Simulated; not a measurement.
# NiPt (P4/mmm): single point with PBE

Aim: the single point of NiPt with PBE.

Everything below comes from runs of the program. Logs are shortened: lines on timing, memory, paths and dates and some standing lists are left out, and cuts for length are marked.

## Step 1: The structure

The structure is tetragonal, space group P4/mmm (No. 123). Conventional cell: a = 2.710 Å, b = 2.710 Å, c = 3.578 Å, α = 90.00°, β = 90.00°, γ = 90.00°. Pt (site symmetry 4/mmm) is surrounded by 8 Ni at 2.62 Å and 4 Pt at 2.71 Å. Ni (site symmetry 4/mmm) is surrounded by 8 Pt at 2.62 Å and 4 Ni at 2.71 Å.

The cell comes from a database or a generator and needn't be the stable form of this composition.

## Step 2: Single point, PBE, collinear spin, ferromagnetic start

Input file input.yaml:

```yaml
crystal:
  lattice:
    - [2.7099397941, 0.0, 0.0]
    - [0.0, 2.7099397941, 0.0]
    - [0.0, 0.0, 3.57832]
  atoms:
    - { symbol: Pt, position: [0.0, 0.0, 0.0] }
    - { symbol: Ni, position: [0.5, 0.5, 0.5], spin: 2.0 }
hamiltonian:
  xc: pbe
  pseudopotentials: { kind: paw }
magnetization:
  spin_polarized: true
  initial_magnetization: 2.0
  spin_locking: { lock_magnetization: hard }
kpoints:
  mp_grid: { grid: [8, 8, 6] }
scf:
  occupations: { method: fermi_dirac, width: 0.05 }
  lower_state_search: "off"
output:
  forces: true
  stress: true
  eigenvalues: true
```

Potentials or basis: built-in PAW.

Started as:

```
dft run input.yaml --threads 2 --pin off --max-ram 5632MiB --backend cpu --events-out ev --progress --plain --runs-dir out
```

The program printed:

```text
Warning: output.stress: scf.convergence.dr2_threshold = 1e-7 eV (the SCF's general default) is looser than the 2e-10 eV advised for a printed stress (1e-10 eV for each atom of the cell: 2). What an SCF threshold leaves in a stress goes as its square root, and in the free energy as the threshold itself, and one threshold admits the most on a small cell: of the crystals measured, under no hybrid functional and no lock of the moments, on runs that ended without the residual-converged pass, on stresses that held no estimate of that error, the worst erred by over 100 MPa in a component at 1e-7 eV an atom and by under 5 at 1e-10. Set scf.convergence.dr2_threshold to 2e-10 eV or tighter. The threshold is an SCF's pass mark: one that does not reach it within its budget of iterations ends unconverged, or closes short of it on a stop that the run arms, and scf.convergence.dr2_threshold's page says what that costs each kind of run
Warning: RAYON_NUM_THREADS=2 ignored (pool sized by the plan → 2); use --threads N
Engine: dft, x86_64-unknown-linux-gnu
Pseudopotentials: kind: paw
Pseudopotential: Pt, paw, valence charge 18, recommended cutoff 420 eV (normal), Pt.paw
Pseudopotential: Ni, paw, valence charge 18, recommended cutoff 420 eV (normal), Ni.paw
Functional definition: PBE
  parameter kappa = 0.804
  parameter beta = 0.06672455060314922
  exchange = pbe_x(kappa = kappa, mu = beta*pi^2/3)
  correlation = pbe_c(beta = beta)
Crystal: 2 atoms, lattice volume = 26.278 Å³
Basis set: ecut = 420 eV, 519 PW (Γ), exchange–correlation on 40×40×48 points (8 copies of the dense FFT grid, shifted against one another)
Bands: 23, of which v1, the nominal top of the filled ones, is band 18 counted from 1 (17 counted from 0)
Symmetry: 16 space group operations
Space group: P4/mmm (ITA 123), of the structure as read, at distance tolerance 3.0e-5 Å
Magnetic group: BNS 123.339 (UNI 999), of the structure as read, at distance tolerance 3.0e-5 Å
k-points: 60 of 384
Non-local potential: Pt, projectors of the file, l = 0: 3, l = 1: 2, l = 2: 2, l = 3: 1
Non-local potential: Ni, projectors of the file, l = 0: 3, l = 1: 2, l = 2: 3, l = 3: 1
PAW form: soft (Blöchl's): semilocal exchange-correlation on the pseudo side does not see the compensation charge
PAW one-centre angular grid: Pt, 590 points (default); XC on 64 Gauss nodes
PAW one-centre angular grid: Ni, 590 points (default); XC on 64 Gauss nodes
Initial density: superposition of atomic densities (chi_scale 0.1, normalization cell)
Starting moments: Σ|m| = 2 μB on 1 of 2 sites
Initial wavefunctions: pseudopotential atomic-orbital guess
Functional: x = pbe(κ = 0.804, μ = 0.2195149727645171), c = pbe(β = 0.06672455060314922)
SCF iter   1: F=—  HF=-18364.701234 eV  |F-HF|=—  |Δ(HF+E_count)|=         —  Δρ=2.57e-1 (↑3.26e-2 ↓2.57e-1)  dr2=2.19e1  dr2_m=3.92e0  M=2.000 μB ∫|m|=2.000 μB  β_m=0.30  ethr=3.10e-3  ⟨swp⟩=5.4  Hψ=10554  notcnv=0
preconditioner: auto → none  [metal: Δε(μ)=0.009 eV  Ē_g=9.523 eV  σ=0.050 eV  W_gap=0.05  n_scr=6 (ndim 8)  ℏωp=32.4 eV  f_vac=0.000  D(μ)=0.98/eV (n_scr^D=6)  sad-step TF]
SCF iter   2: F=—  HF=-18363.184425 eV  |F-HF|=—  |Δ(HF+E_count)|=    1.52e0  Δρ=7.32e-2 (↑6.87e-2 ↓7.32e-2)  dr2=2.68e0  dr2_m=3.29e-2  M=2.000 μB ∫|m|=2.001 μB  β_m=0.28  ethr=3.10e-3  ⟨swp⟩=3.0  Hψ=6837  notcnv=0  defer=30
SCF iter   3: F=—  HF=-18362.628003 eV  |F-HF|=—  |Δ(HF+E_count)|=   5.56e-1  Δρ=5.05e-2 (↑1.51e-2 ↓5.05e-2)  dr2=5.43e-1  dr2_m=2.28e-1  M=2.000 μB ∫|m|=2.000 μB  β_m=0.32  ethr=3.10e-3  ⟨swp⟩=2.1  Hψ=6118  notcnv=0  defer=24
SCF iter   4: F=—  HF=-18362.615415 eV  |F-HF|=—  |Δ(HF+E_count)|=   1.26e-2  Δρ=2.83e-2 (↑9.08e-3 ↓2.83e-2)  dr2=1.62e-1  dr2_m=7.35e-2  M=2.000 μB ∫|m|=2.001 μB  β_m=0.45  ethr=1.51e-3  ⟨swp⟩=1.6  Hψ=3341  notcnv=0  defer=24
SCF iter   5: F=—  HF=-18362.623280 eV  |F-HF|=—  |Δ(HF+E_count)|=   7.86e-3  Δρ=6.87e-3 (↑3.71e-3 ↓6.87e-3)  dr2=1.66e-2  dr2_m=1.38e-3  M=2.000 μB ∫|m|=2.005 μB  β_m=0.72  ethr=4.50e-4  ⟨swp⟩=2.1  Hψ=3574  notcnv=0  defer=25
SCF iter   6: F=—  HF=-18362.625858 eV  |F-HF|=—  |Δ(HF+E_count)|=   2.58e-3  Δρ=2.36e-3 (↑9.07e-4 ↓2.36e-3)  dr2=1.20e-3  dr2_m=5.80e-4  M=2.000 μB ∫|m|=2.006 μB  β_m=0.66  ethr=4.62e-5  ⟨swp⟩=2.0  Hψ=3979  notcnv=0  defer=27
SCF iter   7: F=—  HF=-18362.625906 eV  |F-HF|=—  |Δ(HF+E_count)|=   4.83e-5  Δρ=8.57e-4 (↑2.74e-4 ↓8.57e-4)  dr2=1.38e-4  dr2_m=7.09e-5  M=2.000 μB ∫|m|=2.007 μB  β_m=0.83  ethr=3.34e-6  ⟨swp⟩=2.2  Hψ=3635  notcnv=0  defer=27
SCF iter   8: F=—  HF=-18362.625930 eV  |F-HF|=—  |Δ(HF+E_count)|=   2.41e-5  Δρ=3.00e-4 (↑6.06e-5 ↓3.00e-4)  dr2=3.17e-5  dr2_m=5.36e-6  M=2.000 μB ∫|m|=2.008 μB  β_m=0.75  ethr=3.84e-7  ⟨swp⟩=2.3  Hψ=3909  notcnv=0  defer=27
SCF iter   9: F=—  HF=-18362.625932 eV  |F-HF|=—  |Δ(HF+E_count)|=   1.39e-6  Δρ=3.35e-5 (↑1.36e-5 ↓3.35e-5)  dr2=8.46e-8  dr2_m=9.62e-8  M=2.000 μB ∫|m|=2.008 μB  β_m=0.76  ethr=2.78e-10  ⟨swp⟩=5.8  Hψ=13614  notcnv=0
SCF iter  10: F=-18362.625932 eV  HF=-18362.625932 eV  |F-HF|=5.98e-9  |Δ(HF+E_count)|=   2.58e-8  Δρ=6.84e-6 (↑6.21e-6 ↓6.84e-6)  dr2=1.49e-8  dr2_m=2.97e-9  M=2.000 μB ∫|m|=2.008 μB  ethr=2.35e-10  ⟨swp⟩=4.6  Hψ=10299  notcnv=0
SCF 1 converged in 10 iterations: F = -18362.625932 eV  dr2 = 1.49e-8
SCF converged after 10 iterations
Stability checked in part: among states of this total moment the steps that led to this state did not find it unstable. No probe was made; neither looks for a lower state of another moment (fixed_total_moment; see scf.lower_state_search)
Magnetization: 2.0000 μB (19.0000 up, 17.0000 down)
Absolute magnetization: 2.0077 μB (∫|ρ↑−ρ↓|, with the PAW one-centre terms)
Spin contamination: 0.0087 ħ² per cell (⟨S²⟩ above its minimum at these occupations)
Per-site moments (μB) at R_I (Å): [(0.694531144059574, 1.081425245951643), (1.2542953997768413, 1.081425245951643)]
Free energy (F): -18362.625932 eV
Harris-Foulkes:  -18362.625932 eV  (|F-HF|=5.98e-9)
Internal energy: -18362.605894 eV  (E = F + TS)
E sigma→0 (E₀):  -18362.615913 eV
Entropy (-TS):   -0.020037 eV (-10.019 meV/atom)
Fermi energy:    21.480960 (↑ 22.285471, ↓ 20.676449) eV
--- Per-component energies (eV) ---
  E_band       = -412.443235
  E_kinetic    = 918.397010
  E_local      = -5010.711938  (includes V_loc(G=0)·N_el)
  E_nonlocal   = 835.123324
  E_hartree    = 2035.067595
  E_xc         = -346.923872
  E_vxc        = -412.659112  (∫ρ·V_xc dr)
  E_paw        = -11083.235934  (= ΣΔE_a)
  E_vpaw       = -812.720760  (= ΣTr[D̂ρ^β])
  E_aug_tail   = 0.000728  (compensation charges beyond the density's cutoff)
  E_ewald      = -5710.322807
  E_smearing   = -0.020037  (= −TS)
  E_closure    = -0.000000  (closes the sum)
  Σ components = -18362.625932   (vs F -18362.625932, Δ=0.00e0)
--- Forces (eV/Å), atoms counted from 1 ---
  atom   1  Pt    -0.00000000    -0.00000000     0.00000000
  atom   2  Ni     0.00000000     0.00000000     0.00000000
  max |Σ_I F_I| component: 9.74e-29 eV/Å
--- Stress (GPa, compression-positive) ---
        8.171864       0.000000       0.000000
        0.000000       8.171864       0.000000
        0.000000       0.000000      10.031968
  P = ⅓ Tr σ = 8.7919 GPa (87.919 kbar)
--- Band table (eV; the first three rows and the last of 120) ---
  k-point 0 ↑: bands = ["-83.3526", "-77.7770", "-43.7282", "-43.7003", "-43.7003", "-31.9925", "-31.9034", "-31.9034", "11.0919", "14.6400", "14.6663", "17.4265", "17.4265", "18.0709", "18.7506", "19.3238", "20.4160", "20.4160", "20.4338", "23.8017", "31.5155", "32.4568", "32.4568"]
  k-point 1 ↑: bands = ["-83.3525", "-77.7770", "-43.7282", "-43.7002", "-43.7002", "-31.9962", "-31.9034", "-31.9034", "11.4624", "14.7429", "14.8110", "17.5543", "17.5543", "17.9207", "18.8141", "19.1837", "20.0940", "20.0940", "20.3586", "22.2012", "33.2167", "33.2167", "33.5441"]
  k-point 2 ↑: bands = ["-83.3525", "-77.7770", "-43.7282", "-43.7001", "-43.7001", "-32.0035", "-31.9035", "-31.9035", "12.4214", "14.9817", "15.0998", "17.5882", "17.9354", "17.9354", "18.8483", "18.9639", "19.3598", "19.3598", "19.7229", "20.1856", "35.2031", "35.2031", "36.5564"]
  k-point 59 ↓: bands = ["-81.8375", "-77.3476", "-42.2727", "-42.2727", "-42.2467", "-31.6994", "-31.6994", "-31.4732", "15.0703", "16.2526", "16.2526", "18.0787", "18.7045", "18.7045", "19.8434", "19.9131", "20.8174", "22.1120", "28.2255", "28.3662", "28.3662", "29.6309", "30.0871"]
```

It took 2.7 s on 2 threads of Intel Xeon Platinum 8259CL at 2.50GHz (Skylake/Cascade Lake), shared host; peak memory 0.39 GiB.

What came out:

```yaml
Free_energy: -18362.6259 eV
Pressure: 8.8 GPa
Net_moment: 2.00 μB per cell
Absolute_moment: 2.01 μB per cell
Site_moments: Pt +0.69; Ni +1.25 μB
```

Caveat: the total moment is fixed, so each spin has its own Fermi level; the thresholds are loose for stress.
